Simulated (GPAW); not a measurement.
YSe:

```
CELL_PARAMETERS angstrom
0.00000 2.85150 2.85150
2.85150 0.00000 2.85150
2.85150 2.85150 0.00000
ATOMIC_POSITIONS crystal
Y 0.50000 0.50000 0.50000
Se 0.00000 0.00000 0.00000
```

Base run:

| Property | Result |
| --- | --- |
| Program | GPAW 26.7.0 |
| Functional | PBE |
| Potentials or basis | GPAW PAW data sets (gpaw-data 1.2.1) |
| Cutoff | 600 eV |
| Basis | pw |
| k mesh | 8 × 8 × 8 |
| Occupations | gaussian, width 0.02 eV |
| Spin | no spin polarisation |

Its results: pressure 2.8 GPa.

The run is repeated on the same cell with these changes: occupations from gaussian, width 0.02 eV to fermi-dirac, width 0.02 eV; hubbard terms from none to Y d U = 3.5 eV. What comes out?

Pressure 7.6 GPa.

Caveats: U without spin polarisation on a metal has little footing (some runs).

Wall time of the runs with 2 atoms in the input: PBE single point, 17 s; PBE+U band structure, 53 s. They ran on one thread of Arm Neoverse V1. This isn't a like-for-like benchmark. The hosts were shared, so the times are rough.
